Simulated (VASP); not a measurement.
**KNbO3 in VASP: convergence with SIGMA**

Input of the first run (SIGMA 0.3 eV); the others differ in this setting and in those tied to it:

Contents of INCAR:

```
ALGO = Normal
EDIFF = 1E-7
ENCUT = 520
ISIF = 2
ISMEAR = -1
LASPH = T
LCHARG = F
LMIXTAU = T
LREAL = F
LWAVE = F
METAGGA = R2SCAN
NBANDS = 28
NELM = 60
PREC = Accurate
SIGMA = 0.3
```

Contents of KPOINTS:

```
k-points
0
Gamma
  7 7 7
```

File POSCAR:

```
KNbO3
1.0
    3.9960000000      0.0000000000      0.0000000000
    0.0000000000      3.9960000000      0.0000000000
    0.0000000000      0.0000000000      4.0630000000
Nb K O
1 1 3
Direct
    0.5000000000      0.5000000000      0.5000000000
    0.0000000000      0.0000000000      0.0180000000
    0.0000000000      0.5000000000      0.5400000000
    0.5000000000      0.0000000000      0.5400000000
    0.5000000000      0.5000000000      0.0440000000
```

Potentials or basis: VASP PAW PBE potentials, release 64 (Nb_sv, K_sv, O).

Command:

```console
$ cat potpaw_PBE.64/Nb_sv/POTCAR potpaw_PBE.64/K_sv/POTCAR potpaw_PBE.64/O/POTCAR > POTCAR
$ mpirun -np 1 vasp_std > vasp.out
```

Measurements of this composition are mostly on another form, of space group No. 38.

Hardware: 1 thread of Intel(R) Xeon(R) Platinum 8488C (Sapphire Rapids), with other jobs on the host.

```
  SIGMA  energy less the tightest run, at zero smearing (meV/atom)  pressure (GPa)  largest force (eV/Å)  gap on the mesh (eV)  SCF cycles  CPU time (s)  peak memory (GiB)
 0.3 eV                                                       1.99           -0.63                 0.119                 2.050          25           280               0.21
 0.2 eV                                                       0.18           -0.70                 0.099                 2.040          25           540               0.21
0.15 eV                                                       0.02           -0.71                 0.097                 2.039          25           470               0.22
 0.1 eV                                                       0.00           -0.71                 0.097                 2.038          25           280               0.21
```

Against the tightest run, the energy stays within 1 meV/atom from 0.2 eV on; the pressure stays within 0.1 GPa from 0.3 eV on; the largest force stays within 0.005 eV/Å from 0.2 eV on; the gap on the mesh stays within 0.01 eV from 0.2 eV on. The tightest run that finished is the yardstick and may itself not be fully converged.

Caveat, for the tightest run too: the PAW data sets were made with another functional, which shifts forces and pressure a little; an odd mesh through Γ misses points on the zone boundary, where band edges often lie.
